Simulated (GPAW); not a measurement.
## GeSe in GPAW: convergence with density grid spacing (A)

Input of the first run (density grid spacing (A) 0.24); the others differ in this setting and in those tied to it:

Contents of run.py:

```python
from ase.dft.bandgap import bandgap
from ase.io import read, write
from ase.units import GPa
from gpaw import GPAW, PW

atoms = read('POSCAR')

calc = GPAW(mode=PW(600),
            h=0.24,
            xc='RPBE',
            kpts={'size': (5, 5, 5), 'gamma': True},
            occupations={'name': 'fermi-dirac', 'width': 0.05},
            nbands=13,
            convergence={'density': 1e-05, 'energy': 1e-05},
            maxiter=100,
            txt='gpaw.txt')
atoms.calc = calc
energy = atoms.get_potential_energy()
forces = atoms.get_forces()
stress = atoms.get_stress()
calc.write('gs.gpw')
write('result.traj', atoms)
print(f'Energy: {energy:.6f} eV')
print('Forces (eV/A):')
print(forces.round(4))
print('Stress (GPa):', (stress / GPa).round(3))
print('Fermi level:', round(calc.get_fermi_level(), 4), 'eV')
print(f'Gap: {bandgap(calc)[0]:.4f} eV, direct: {bandgap(calc, direct=True)[0]:.4f} eV')
```

File POSCAR:

```
GeSe
1.0
    0.0000000000      2.8084536552      2.8084536552
    2.8084536552      0.0000000000      2.8084536552
    2.8084536552      2.8084536552      0.0000000000
Se Ge
1 1
Direct
    0.5097740000      0.4811910000      0.5041580000
   -0.0205410000      0.0114870000     -0.0035740000
```

Potentials or basis: the program's PAW data sets (release 1.2.1) made for this functional, pw.

Run with:

```sh
$ OMP_NUM_THREADS=1 python run.py
```

The cell isn't the ideal one: atoms moved at random, drawn with an rms of 0.05 Å.

The cell comes from a database or a generator and needn't be the stable form of this composition.

Hardware: 1 thread of Arm Neoverse V1, with other jobs on the host.

```
density grid spacing (A)  energy less the tightest run, at zero smearing (meV/atom)  SCF cycles  CPU time (s)  peak memory (GiB)
                    0.24                                                      -0.17           9            16               0.16
                     0.2                                                      -0.24           9            15               0.17
                    0.17                                                      -0.05           9            25               0.17
                    0.15                                                      -0.03           9            33               0.18
                    0.13                                                      -0.01           9            35                0.2
                    0.11                                                       0.00           9            86               0.24
                    0.09                                                       0.00           9           130               0.28
```

Against the tightest run, the energy stays within 1 meV/atom from 0.24 on. The tightest run that finished is the yardstick and may itself not be fully converged.

Caveat, for the tightest run too: the k mesh is coarse; an odd mesh through Γ misses points on the zone boundary, where band edges often lie.
